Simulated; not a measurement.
A (001) slab of Mo2N (I4_1/amd (No. 141)), 6 planes, outer planes Mo2N (top) and Mo2N (bottom), with 18 atoms (Mo12N6) in a surface cell of A = 18.092 Å², as cut from the bulk:

```
CELL_PARAMETERS angstrom
4.25344 0.00000 0.00000
0.00000 4.25344 0.00000
0.00000 0.00000 25.20829
ATOMIC_POSITIONS crystal
Mo 0.50000 0.50000 0.29752
N 0.50000 0.00000 0.30092
Mo 0.00000 0.00000 0.30433
Mo 0.00000 0.50000 0.37715
N 0.50000 0.50000 0.38055
Mo 0.50000 0.00000 0.38396
Mo 0.00000 0.00000 0.45678
N 0.00000 0.50000 0.46018
Mo 0.50000 0.50000 0.46359
Mo 0.50000 0.00000 0.53641
N 0.00000 0.00000 0.53982
Mo 0.00000 0.50000 0.54322
Mo 0.50000 0.50000 0.61604
N 0.50000 0.00000 0.61945
Mo 0.00000 0.00000 0.62285
Mo 0.00000 0.50000 0.69567
N 0.50000 0.50000 0.69908
Mo 0.50000 0.00000 0.70248
```

All numbers below come from DFT PBE, scalar-relativistic, plane waves, PAW. Plane waves to 420 eV, a k mesh through Γ of 8×8×1 on the computed 18-atom cell and Gaussian smearing (0.10 eV); no spin polarisation.

Against the same 18 atoms in the bulk, the slab as cut lies 5.070 eV higher and the relaxed slab 3.652 eV higher.

Question: Work out the surface energy before and after relaxation.

Answer: The slab has two faces, so γ = (E_slab − N·E_bulk)/(2A), the mean of both. As cut: 5.070/(2 × 18.092) = 0.1401 eV/Å², and 1 eV/Å² = 16.02 J/m², so γ = 2.24 J/m². Relaxed: 3.652/(2 × 18.092) = 0.1009 eV/Å² = 1.62 J/m². Relaxation recovers 28 % of the cost of cutting.

Question: What is the ideal work of this cut, per area?

Answer: Griffith's ideal work is 2γ: 4.49 J/m² if the new faces stay rigid, 3.23 J/m² if they relax. One thickness was run, 6 planes, so γ can still shift with it.

Wall times, where recorded: PBE single point (2 runs, 6 to 18 atoms), 9.6 to 92 s each on 2 threads; PBE cell relaxation (6 atoms), 4.3 min on one thread; PBE relaxation (18 atoms), 9 min on 2 threads. They ran on various AMD EPYC and Arm Neoverse processors. Launch command of the longest: `dft run input.yaml --threads 2 --pin off --max-ram 5120MiB --backend cpu --events-out ev --progress --plain --runs-dir out`. Each time covers all that its run computed. The hosts were shared, so the times are rough. The program was a development build.
